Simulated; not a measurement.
I need a supercell folding check of ZrN, space group P6_3/mmc. Use the DFT code, driven from Python. Settings (first run): PBEsol, PAW, the default cutoff (420 eV here), 8×8×4 k-points, Fermi-Dirac smearing of 0.1 eV.

```cif
data_structure
_symmetry_space_group_name_H-M 'P 1'
_symmetry_Int_Tables_number 1
_cell_length_a 3.1872
_cell_length_b 3.1872
_cell_length_c 5.4902
_cell_angle_alpha 90.000
_cell_angle_beta 90.000
_cell_angle_gamma 120.000
_cell_volume 48.30
loop_
_atom_site_label
_atom_site_type_symbol
_atom_site_fract_x
_atom_site_fract_y
_atom_site_fract_z
_atom_site_occupancy
Zr1 Zr 0.33333 0.66667 0.25000 1
Zr2 Zr 0.66667 0.33333 0.75000 1
N1 N 0.00000 0.00000 0.00000 1
N2 N 0.00000 0.00000 0.50000 1
```

`run_fold.py`:
```python
'''Band folding check for ZrN.'''

import logging
import sys

import dft as az

logging.basicConfig(stream=sys.stdout, format='%(levelname)s:%(name)s:%(message)s')
log = logging.getLogger('run')
log.setLevel(logging.INFO)

xtal = (
    az.Lattice.of((3.187246, 0.0, 0.0), (-1.593623, 2.760236, 0.0), (0.0, 0.0, 5.490171))
    .atom('Zr', (1 / 3, 2 / 3, 0.25))
    .atom('Zr', (2 / 3, 1 / 3, 0.75))
    .atom('N', (0.0, 0.0, 0.0))
    .atom('N', (0.0, 0.0, 0.5))
)

# the mesh shrinks as the cell grows, so that all cells sample the same points
mesh = (8, 8, 4)
rows = []
for repeats in [(1, 1, 1), (1, 2, 1), (2, 2, 1)]:
    job = xtal.supercell(*repeats).calculation()
    job = job.occupations(az.OccupationsMethod.FERMI_DIRAC)
    job = job.functional('pbesol')
    job = job.kpoints(*(k // n for k, n in zip(mesh, repeats)))
    r = job.run(threads=1, pin='off').report
    n = len(r['lattice']['sites'])
    rows.append((repeats, n, r['free_energy_ev'] / n, r['fermi_energy_ev'], r['n_kpoints'], r['n_symmetry_ops']))
log.info('       repeats           atoms       F/atom eV  Fermi level eV        k-points  symmetry operations')
for row in rows:
    log.info(f'{str(row[0]):>14s}  {row[1]:14d}  {row[2]:14.5f}  {row[3]:14.4f}  {row[4]:14d}  {row[5]:19d}')
```

```console
$ python run_fold.py
DeckWarning: basis.ecutwfc = 420 eV, auto-derived from the records' recommended cutoffs: set by Zr (normal level)
INFO:run:       repeats           atoms       F/atom eV  Fermi level eV        k-points  symmetry operations
INFO:run:     (1, 1, 1)               4     -2255.43610         17.0113              30                   24
INFO:run:     (1, 2, 1)               8     -2255.43610         17.0113              39                   16
INFO:run:     (2, 2, 1)              16     -2255.43610         17.0113              12                   96
```
(Warnings from the package without file and line.)

Total energies depend on the potentials; only differences at equal settings carry meaning. The run is spin-unpolarised. For a metal this k-point mesh is coarse: on a finer one energies can move by several to tens of meV an atom and pressures by half a GPa or more, differences at one mesh by less. The structure comes from a database of computed cells and needn't be a stable or known phase. The count of operations in a supercell holds its pure translations too, and an uneven repeat can lower the point group. Finished in 14 s on 1 thread of Arm Neoverse V2, with other jobs on the host, peak memory 0.57 GiB.

(Lines on the test bed's own set-up are left out of the output.)
